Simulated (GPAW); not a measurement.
Runs of GPAW 26.7.0 on CdO2. It takes space group P-3m1 (No. 164, trigonal). Conventional cell: a = 3.476 Å, b = 3.476 Å, c = 4.148 Å, α = 90.00°, β = 90.00°, γ = 120.00°. Cd (site symmetry -3m) is surrounded by 6 O at 2.25 Å. O (site symmetry 3m) is surrounded by 3 Cd at 2.25 Å. The cell comes from a database or a generator and needn't be the stable form of this composition.

| level | gap on the mesh (eV) | pressure (GPa) | relaxed volume (Å³/atom) | largest force (eV/Å) |
| --- | --- | --- | --- | --- |
| PBEsol+D3(BJ) | none | 0.0 | (b) | - |
| PBEsol+D4 | none | 0.0 | (a) | - |
| PBEsol+D3 | none | -0.1 | 11.43 | 0.01 |
| PBEsol+D3(BJ)+ATM | none | 0.0 | 11.39 | - |
| PBEsol | none | 0.1 | 11.60 | 0.01 |

Alike in all rows: task relaxation of cell and atoms; potentials or basis PAW data sets generated in the run's folder for this functional, pw; no spin polarisation; cell relaxed; k mesh 7 × 7 × 5; cutoff (eV) 800; smearing fermi-dirac 0.05 eV.

Fill in the values left out.

(a) 11.40; (b) 11.34.

Caveats: the real-space grid changes only in steps as the cell moves; the volume moved by over 15 % at a fixed basis, so the end points are rough; pairwise dispersion overbinds metals, which lowers pressure and volume (some runs).

A k mesh can miss the band edges, and the runs leave out spin-orbit coupling on Cd.

A gap of «none» marks a metal or a gap under the smearing width.

Runs at the PBE level aren't shown here.

Run times: 5 timed runs behind this (inputs of 3 atoms) took 5.6 to 11 min of wall time each (median 6.2 min), on one thread of Arm Neoverse V1. For example: PBEsol cell relaxation, 5.6 min; PBEsol+D3(BJ) cell relaxation, 6.2 min; PBEsol+D3 cell relaxation, 6.3 min; PBEsol+D4 cell relaxation, 11 min. This isn't a like-for-like benchmark. The hosts were shared with other jobs, which can slow a run.
